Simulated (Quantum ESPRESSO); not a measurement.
**CSO under changes of volume**

One of the cells (25.353 Å³/atom); the others are scaled copies at fixed shape and fractional positions:

```
CELL_PARAMETERS angstrom
3.29399 1.90179 2.02352
-3.29399 1.90179 2.02352
0.00000 -3.80357 2.02352
ATOMIC_POSITIONS crystal
S 0.54100 0.54100 0.54100
O 0.99149 0.99149 0.99149
C 0.79770 0.79770 0.79770
```

The cell comes from a database or a generator and needn't be the stable form of this composition.

| Item | Value |
| --- | --- |
| Program | Quantum ESPRESSO 7.5 |
| Functional | LDA |
| Potentials or basis | GBRV 1.5 LDA |
| Cutoff | 612 eV |
| Density cutoff | 4898 eV |
| k mesh | 7 × 7 × 7 |
| Occupations | fermi-dirac, width 0.05 eV |
| Spin | no spin polarisation |

| volume (Å³/atom) | energy over the lowest point (meV/atom) | pressure (GPa) | gap on the mesh (eV) | largest force (eV/Å) |
| --- | --- | --- | --- | --- |
| 23.831 | 4.17 | 2.0 | 4.92 | 1.578 |
| 24.338 | 0.00 | 0.5 | 4.88 | 0.943 |
| 24.845 | 0.49 | -0.9 | 4.83 | 0.638 |
| 25.353 | 5.19 | -2.2 | 4.79 | 1.101 |
| 25.860 | ? | ? | ? | ? |
| 26.367 | 25.67 | -4.4 | 4.70 | 2.569 |
| 26.874 | 40.73 | -5.3 | 4.66 | 3.230 |

Problem. What does the run at 25.860 Å³/atom give?

Solution. Energy over the lowest point 13.71 meV/atom; pressure -3.3 GPa; gap on the mesh 4.74 eV; largest force 1.861 eV/Å.

Worked out: A Birch-Murnaghan fit of order 3 (a polynomial in V^(-2/3)) to the other rows has its minimum at 24.53 Å³/atom with B0 = V·E''(V) = 68 GPa and B' = 3.9 at fixed shape and positions, which overstates the stiffness. It gives 13.71 meV/atom at 25.860 Å³/atom, against the run's 13.71, and -dE/dV = -3.3 GPa, against -3.3. A straight line through the other rows of the gap, of slope -2.19 eV per unit of ln V, gives 4.74 eV, against the run's 4.74.

Energies are extrapolated to zero smearing.

Caveats: an odd mesh through Γ misses points on the zone boundary, where band edges often lie; forces of over 1 eV/Å show positions far from the minimum, so gaps and moduli don't describe the material at rest (some runs).

Time and hardware: 7 timed runs behind this (LDA single point; inputs of 3 atoms) took 18 to 19 s of wall time each (median 19 s), on 2 MPI ranks of Arm Neoverse V1. Launch command: `OMP_NUM_THREADS=1 mpirun -n 2 pw.x -nk 2 -in pw.in > pw.out`. The hosts were shared with other jobs, which can slow a run.
